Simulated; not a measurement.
# CoPtO2 (R-3m): notebook, part 2 of 2

The steps go on from the part before.

## 3. Band structure, PBEsol, non-collinear spin, ferromagnetic start, spin-orbit coupling

input.yaml reads:

```yaml
crystal:
  lattice:
    - [1.4122699173, 0.8153744169, 5.9393891094]
    - [-1.4122699173, 0.8153744169, 5.9393891094]
    - [0.0, -1.6307488338, 5.9393891094]
  atoms:
    - { symbol: Pt, position: [0.0, 0.0, 0.0] }
    - { symbol: Co, position: [0.5, 0.5, 0.5], spin: 2.0, spin_axis: [1.414, 1.414, 0.0] }
    - { symbol: O, position: [0.11224403, 0.11224403, 0.11224403] }
    - { symbol: O, position: [0.88775597, 0.88775597, 0.88775597] }
hamiltonian:
  xc: pbesol
  pseudopotentials: { kind: paw_fr }
magnetization:
  noncollinear: true
  spin_orbit: true
kpoints:
  mp_grid: { grid: [11, 11, 11] }
  band_path:
    path:
      - [[0.0, 0.0, 0.0], [0.5, 0.0, 0.0], [0.5, 0.179230997, -0.179230997]]
      - [[0.820769003, 0.5, 0.179230997], [0.5, 0.5, 0.5], [0.0, 0.0, 0.0], [0.3396154985, 0.0, -0.3396154985]]
      - [[0.6603845015, 0.3396154985, 0.0], [0.5, 0.5, 0.0], [0.6603845015, 0.6603845015, 0.179230997], [0.5, 0.5, 0.5]]
      - [[0.5, 0.0, 0.0], [0.820769003, 0.3396154985, 0.3396154985]]
    npoints: 14
scf:
  occupations: { method: fermi_dirac, width: 0.05 }
  n_extra_bands: 10
output:
  forces: true
  stress: true
  eigenvalues: true
  fatbands: false
```

Potentials or basis: built-in PAW.

Run with:

```
> dft run input.yaml --threads 2 --pin off --max-ram 5632MiB --backend cpu --events-out ev --progress --plain --runs-dir out
```

Run time: 7.6 min. Hardware: 2 threads of Arm Neoverse V2, shared host; peak memory 2.3 GiB.

The run converged. Its results:

```yaml
Free_energy: -18631.2312 eV
Pressure: -4.4 GPa
Largest_force: 0.003 eV/Å
Band_gap_on_the_k_mesh: none (metal or under the smearing width)
Net_moment: 0.00 μB per cell
Absolute_moment: 0.00 μB per cell
```

Forces in eV/Å, atoms in the order of the input:
```
Pt   0.000  0.000  0.000
Co   0.000  0.000  0.000
O    0.000  0.000 -0.003
O    0.000  0.000  0.003
```

Stress tensor (GPa, compression positive):
```
-3.69  0.00  0.00
 0.00 -3.69  0.00
 0.00  0.00 -5.70
```

Levels at the corners of the path, in eV from the Fermi level:
| point | band 43 | band 44 | band 45 | band 46 | band 47 | band 48 | band 49 | band 50 |
| --- | --- | --- | --- | --- | --- | --- | --- | --- |
| Γ | -1.80 | -1.80 | -1.39 | -1.39 | -1.33 | -1.33 | 1.81 | 1.81 |
| L | -0.92 | -0.92 | 0.02 | 0.02 | 0.99 | 0.99 | 1.30 | 1.30 |
| B1 | -1.26 | -1.26 | -0.89 | -0.89 | 0.49 | 0.49 | 1.05 | 1.05 |
| B | -1.26 | -1.26 | -0.89 | -0.89 | 0.49 | 0.49 | 1.05 | 1.05 |
| Z | -1.05 | -1.05 | -0.82 | -0.82 | -0.44 | -0.44 | 1.40 | 1.40 |
| Γ | -1.80 | -1.80 | -1.39 | -1.39 | -1.33 | -1.33 | 1.81 | 1.81 |
| X | -1.26 | -1.26 | -0.87 | -0.87 | 0.46 | 0.46 | 1.07 | 1.07 |
| Q | -1.26 | -1.26 | -0.87 | -0.87 | 0.46 | 0.46 | 1.07 | 1.07 |
| F | -0.95 | -0.95 | -0.02 | -0.02 | 0.23 | 0.23 | 1.72 | 1.72 |
| P1 | -0.96 | -0.96 | -0.03 | -0.03 | 0.34 | 0.34 | 1.61 | 1.61 |
| Z | -1.05 | -1.05 | -0.82 | -0.82 | -0.44 | -0.44 | 1.40 | 1.40 |
| L | -0.92 | -0.92 | 0.02 | 0.02 | 0.99 | 0.99 | 1.30 | 1.30 |
| P | -0.96 | -0.96 | -0.03 | -0.03 | 0.34 | 0.34 | 1.61 | 1.61 |

Moments on the atoms (μB; x, y, z):
```
Pt  0.00 0.00 0.00
Co  0.00 0.00 0.00
O   0.00 0.00 0.00
O   0.00 0.00 0.00
```

Caveat: the pressure holds a Pulay correction of +0.7 GPa for the finite cutoff; semilocal functionals often make such compounds metallic where correlation or magnetic order opens a gap, which also shifts bond lengths; the PAW data sets come from PBE, with cores solved anew for the run's functional, which leaves a small shift of forces and pressure; the starting moments weren't kept; the thresholds are loose for stress. With open d or f shells a metallic result of PBEsol can be an artefact of self-interaction; +U or a hybrid may open a gap.
